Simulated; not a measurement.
Crystal: Te2Pd (Merenskyite).

```
Te Pd
1.0
     4.03650    0.00000    0.00000
    -2.01825    3.49571    0.00000
     0.00000    0.00000    5.12620
Te Pd
2 1
Direct
  0.66667 0.33333 0.75000
  0.33333 0.66667 0.25000
  0.00000 0.00000 0.00000
```

```yaml
Program: an electronic-structure code
Task: relaxation of cell and atoms
Functional: PBEsol
Dispersion: D4
Potentials_or_basis: built-in PAW
Cutoff: "420 eV (not typed: the program's choice for these potentials)"
k_mesh: 8 × 8 × 5
Occupations: fermi-dirac, width 0.05 eV
Spin: no spin polarisation
```

At the start: volume 24.11 Å³/atom.

Problem. Where does the relaxation end?

Solution. It ends after 8 steps and the volume is 23.25 Å³/atom (-3.6 %); space group P-3m1 (No. 164, to 0.05 Å).

Step by step:
```csv
step,energy change (eV),largest force (eV/Å),volume (Å³)
1,0.0000,0.7107,72.33
2,-0.0146,0.7592,69.46
3,-0.0751,0.0019,70.40
4,-0.0767,0.0213,69.77
5,-0.0768,0.0025,69.74
6,-0.0761,0.0025,69.74
7,-0.0761,0.0005,69.75
8,-0.0761,0.0005,69.75
```

Final structure:
```
CELL_PARAMETERS angstrom
4.01332 0.00000 0.00000
-2.00666 3.47564 0.00000
0.00000 0.00000 5.00040
ATOMIC_POSITIONS crystal
Te 0.66667 0.33333 0.72919
Te 0.33333 0.66667 0.27081
Pd 0.00000 0.00000 0.00000
```

Caveat: the plane-wave basis is chosen anew once the cell has moved, so the energies of steps on either side of that aren't comparable; the PAW data sets come from PBE, with cores solved anew for the run's functional, which leaves a small shift of forces and pressure.

The PBEsol+D4 cell relaxation behind this (3 atoms in its input) took 34 s (wall time) on 2 threads of Intel Xeon at 2.5 GHz (Skylake/Cascade Lake), with a peak memory of 0.43 GiB. Command: `dft run input.yaml --threads 2 --pin off --max-ram 5632MiB --backend cpu --events-out ev --progress --plain --runs-dir out`. The host was shared, so the time is rough. The program was a development build.
